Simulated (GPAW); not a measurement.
Input of a GPAW 26.7.0 run:

run.py

```python
from ase.calculators.mixing import SumCalculator
from ase.filters import FrechetCellFilter
from ase.io import write
from ase.optimize import BFGS
from ase.spacegroup import crystal
from dftd4.ase import DFTD4
from gpaw import GPAW, PW

# Ge 4b
atoms = crystal(['Ge'],
                basis=[[0.0, 0.0, 0.5]],
                spacegroup=141, setting=1,  # I4_1/amd
                cellpar=[5.14897944, 5.14897944, 2.79482529, 90.0, 90.0, 90.0],
                primitive_cell=True)

calc = GPAW(mode=PW(600),
            xc='revPBE',
            kpts={'size': (8, 8, 8), 'gamma': True},
            occupations={'name': 'fermi-dirac', 'width': 0.05},
            nbands=11,
            convergence={'density': 1e-05, 'energy': 1e-05},
            maxiter=150,
            txt='gpaw.txt')
atoms.calc = SumCalculator([calc, DFTD4(method='revpbe')])
opt = BFGS(FrechetCellFilter(atoms), trajectory='relax.traj', logfile='-')
done = opt.run(fmax=0.02, steps=60)
calc.write('gs.gpw')
write('result.traj', atoms)
print('Converged:', done)
print('Cell:', atoms.cell.cellpar().round(4))
print('Volume:', round(atoms.get_volume(), 4))
print(atoms.get_scaled_positions().round(5))
```

Potentials or basis: the program's PAW data sets (release 1.2.1) made for this functional, pw.

Launch:

```console
$ OMP_NUM_THREADS=1 python run.py
```

(1) Predict the dispersion energy per atom.

(2) Predict the relaxed cell.

Answers

(1) -0.662 eV.

(2) a = 3.847 Å, b = 3.847 Å, c = 3.847 Å, α = 98.01°, β = 98.01°, γ = 136.17°.

Caveat: the real-space grid changes only in steps as the cell moves.

Timing: the revPBE+D4 cell relaxation behind this (2 atoms in its input) took 97 s of wall time on one thread of Arm Neoverse V1. The host was shared with other jobs, which can slow a run.
